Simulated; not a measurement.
## BiO under changes of volume

One of the cells (21.630 Å³/atom); the others are scaled copies at fixed shape and fractional positions:

```
Bi O
1.0
     1.99990    1.15464    3.12233
    -1.99990    1.15464    3.12233
     0.00000   -2.30928    3.12233
Bi O
1 1
Cartesian
  0.0000 0.0000 0.0681
  0.0000 0.0000 2.5078
```

The cell comes from a database or a generator and needn't be the stable form of this composition.

* Program: an electronic-structure code
* Functional: LDA
* Potentials or basis: all-electron LAPW, scalar-relativistic
* Cutoff: 295 eV (chosen from the basis error)
* Basis error allowed: 0.001 eV/atom
* k mesh: 8 × 8 × 8
* Occupations: fermi-dirac, width 0.05 eV
* Spin: no spin polarisation

| volume (Å³/atom) | energy over the lowest point (meV/atom) | pressure (GPa) | largest force (eV/Å) |
| --- | --- | --- | --- |
| 20.332 | 0.00 | 0.0 | 0.015 |
| 20.765 | 2.50 | -1.8 | 0.026 |
| 21.197 | 9.81 | -3.5 | 0.035 |
| 21.630 | 21.41 | -5.0 | 0.044 |
| 22.063 | 36.84 | -6.4 | 0.052 |
| 22.495 | 55.67 | -7.5 | 0.059 |
| 22.928 | ? | ? | ? |

**Question.** What does the run at 22.928 Å³/atom give?

**Answer.** Energy over the lowest point 77.52 meV/atom; pressure -8.6 GPa; largest force 0.066 eV/Å.

Worked out: A Birch-Murnaghan fit of order 3 (a polynomial in V^(-2/3)) to the other rows has its minimum at 20.34 Å³/atom with B0 = V·E''(V) = 93 GPa and B' = 4.3 at fixed shape and positions, which overstates the stiffness. It gives 77.59 meV/atom at 22.928 Å³/atom, against the run's 77.52, and -dE/dV = -8.6 GPa, against -8.6.

Energies are extrapolated to zero smearing.

Caveats: an odd number of electrons without spin polarisation forces a metal; a magnetic or distorted state may lie lower.

The runs don't all hold the same shells in valence.

Timing: 7 timed runs behind this (LDA single point; inputs of 2 atoms) needed 58 to 72 s of wall time each (median 69 s), on one thread of Arm Neoverse N1. Launch command: `dft run input.yaml --threads 1 --pin off --max-ram 3072MiB --backend cpu --events-out ev --progress --plain --runs-dir out`. The hosts were shared with other jobs. The program was a development build.
